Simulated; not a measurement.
Here is a calculation.

input.yaml

```yaml
crystal:
  lattice:
    - [3.69, 0.0, 0.0]
    - [0.0, 3.69, 0.0]
    - [0.0, 0.0, 3.69]
  atoms:
    - { symbol: Pd, position: [-0.003985, 0.008055, 0.001563] }
    - { symbol: Cu, position: [0.500649, 0.503914, 0.00011] }
    - { symbol: Cu, position: [0.488241, -0.003155, 0.494791] }
    - { symbol: Cu, position: [-0.00599, 0.480199, 0.496754] }
hamiltonian:
  xc: pbesol
  pseudopotentials: { kind: paw }
kpoints:
  mp_grid: { grid: [7, 7, 7] }
scf:
  occupations: { method: fermi_dirac, width: 0.05 }
output:
  forces: true
  stress: true
  eigenvalues: true
```

Potentials or basis: built-in PAW.

Run with:

```console
$ dft run input.yaml --threads 2 --pin off --max-ram 5632MiB --backend cpu --events-out ev --progress --plain --runs-dir out
```

**Question.** What does it give for the band gap on the k mesh?

**Answer.** None (metal or under the smearing width).

**Question.** What does it give for the pressure?

**Answer.** -4.2 GPa.

**Question.** Predict the largest force.

**Answer.** 0.655 eV/Å.

Forces on the atoms (eV/Å):
```
Pd  -0.056 -0.581 -0.216
Cu  -0.136  0.024 -0.074
Cu   0.187 -0.087  0.168
Cu   0.004  0.644  0.123
```

Caveat: the PAW data sets come from PBE, with cores solved anew for the run's functional, which leaves a small shift of forces and pressure.
